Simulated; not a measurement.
This script for a scan of one input key of Na3Hg, space group R-3m with the Python package of the program (0.2.0) holds a mistake.

Contents of `POSCAR_na3hg`:
```text
Na3Hg
1.0
   2.68791892    1.55187071    4.40086425
  -2.68791892    1.55187071    4.40086425
   0.00000000   -3.10374142    4.40086425
Na Hg
3 1
Direct
   0.50000000    0.50000000    0.50000000
   0.25036558    0.25036558    0.25036558
   0.74963442    0.74963442    0.74963442
   0.00000000    0.00000000    0.00000000
```

Script `edit_na3hg.py`:
```python
"""Editing single keys of the input for Na3Hg."""

import logging
import sys

import dft as az
from ase.io import read

logging.basicConfig(stream=sys.stdout, format="%(levelname)s %(message)s")
log = logging.getLogger("dft_job")
log.setLevel(logging.INFO)


def main() -> None:
    atoms = read("POSCAR_na3hg", format="vasp")
    cell = az.Crystal.from_ase(atoms)

    job = cell.calculation()
    job = job.functional("pbe")
    job = job.pseudopotentials("paw")
    job = job.basis(510)
    job = job.kpoints(spacing=0.29)
    job = job.occupations("fermi_dirac", width=0.1)
    job = job.scf(nelm=100)
    job = job.band_table()
    typed = job.input()
    rows = []
    for value in [4, 6, 9]:
        edited = typed.set(az.key.basis.ecutrho_ratio, value)
        r = az.Session.from_dict(edited).plan().execute().report
        rows.append((value, r["free_energy_ev"], r["n_iterations"], len(r["eigenvalues_ev"][0]) if "eigenvalues_ev" in r else 0))
    lines = [",".join(["density ratio", "F eV", "iterations", "bands listed"])] + [",".join(f"{v:.4f}" if isinstance(v, float) else str(v) for v in row) for row in rows]
    print("\n".join(lines))
    with open("edit.csv", "w") as handle:
        handle.write("\n".join(lines) + "\n")
    print(edited.to_yaml())


if __name__ == "__main__":
    main()
```

```console
$ python edit_na3hg.py
Traceback (most recent call last):
  File "edit_na3hg.py", line 40, in <module>
    main()
    ~~~~^^
  File "edit_na3hg.py", line 24, in main
    job = job.scf(nelm=100)
TypeError: ScfStep.scf() got an unexpected keyword argument 'nelm'
$ echo $?
1
```

Why does it end like this?

The fault: the step has no keyword nelm; its name for that setting is max_iterations, and without it the default holds. Mended:

```diff
--- before
+++ after
@@ -23,3 +23,2 @@
     job = job.occupations("fermi_dirac", width=0.1)
-    job = job.scf(nelm=100)
     job = job.band_table()
```

With that change:

Running `python edit_na3hg.py` prints:
```text
density ratio,F eV,iterations,bands listed
4,-18273.2879,8,29
6,-18273.2879,8,29
9,-18273.2879,8,29
crystal:
  lattice:
    - [2.68791892, 1.55187071, 4.40086425]
    - [-2.68791892, 1.55187071, 4.40086425]
    - [0.0, -3.10374142, 4.40086425]
  atoms:
    - { symbol: Na, position: [0.5, 0.5, 0.5] }
    - { symbol: Na, position: [0.25036558, 0.25036558, 0.25036558] }
    - { symbol: Na, position: [0.74963442, 0.7496344199999999, 0.74963442] }
    - { symbol: Hg, position: [0.0, 0.0, 0.0] }
basis:
  ecutwfc: 510.0
  ecutrho_ratio: 9
kpoints:
  mp_grid:
    kspacing: 0.29
hamiltonian:
  xc: pbe
  pseudopotentials:
    kind: paw
scf:
  occupations:
    method: fermi_dirac
    width: 0.1
output:
  eigenvalues: true
```

What to keep in mind:
- Total energies depend on the potentials; only differences at equal settings carry meaning. A total without «per atom» is that of the cell as typed.
- The mesh is modest for a metal, so energies can be off by several to tens of meV an atom and pressures by half a GPa or more; differences at equal mesh fare better.
- Within a few hundredths of an angstrom the cell has the higher group Fm-3m; the lower one is a small distortion.
- Spin-orbit coupling, which matters for elements this heavy, is left out.
- The structure comes from a database of computed cells and needn't be a stable or known phase.
- Wall time of the script: 3.6 s on 1 thread of AMD EPYC 9R45 96-Core Processor (Zen 5), on a shared host, peak memory 0.63 GiB.

(Lines on the test bed's own set-up are left out of the output.)
